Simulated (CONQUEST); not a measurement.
The system is ZrSe2.

```
Zr Se
1.0
     3.79800    0.00000    0.00000
     0.00000    6.19200    0.00000
     0.00000    0.00000    6.57833
Zr Se
2 4
Direct
  0.00000 0.00000 0.00000
  0.50000 0.00000 0.50000
  0.00000 0.75000 0.33333
  0.50000 0.75000 0.83333
  0.00000 0.25000 0.66667
  0.50000 0.25000 0.16667
```

Base run:

- Program: CONQUEST 1.3
- Functional: PBE
- Potentials or basis: PseudoDojo NC PBE, SZP, grid cutoff 120 Ha
- k mesh: 4 × 3 × 3
- Occupations: fermi-dirac, width 0.05 eV
- Spin: no spin polarisation

Its results: band gap on the k mesh 0.28 eV; pressure 3.2 GPa; largest force 0.696 eV/Å.

Task: The run is repeated on the same cell with these changes: k mesh from 4 × 3 × 3 to 9 × 6 × 5. What comes out?

Result: Band gap on the k mesh 0.22 eV; pressure 3.0 GPa; largest force 0.702 eV/Å.

Caveats: the atomic basis is small; an odd mesh through Γ misses points on the zone boundary, where band edges often lie; this functional lacks dispersion, which binds the layers, so the pressure and a relaxed spacing across them are unreliable; the basis of atomic orbitals isn't converged, which shifts pressures, moduli and gaps; the box holds several primitive cells, so bands are folded and the points are those of the box's own zone (some runs).

Timing: of two timed runs behind this (PBE single point), the shorter took 73 s of wall time and the longer 3.2 min, on one thread of AMD EPYC (Zen 3). Launch command: `OMP_NUM_THREADS=1 Conquest`. The hosts were shared, so the times are rough.
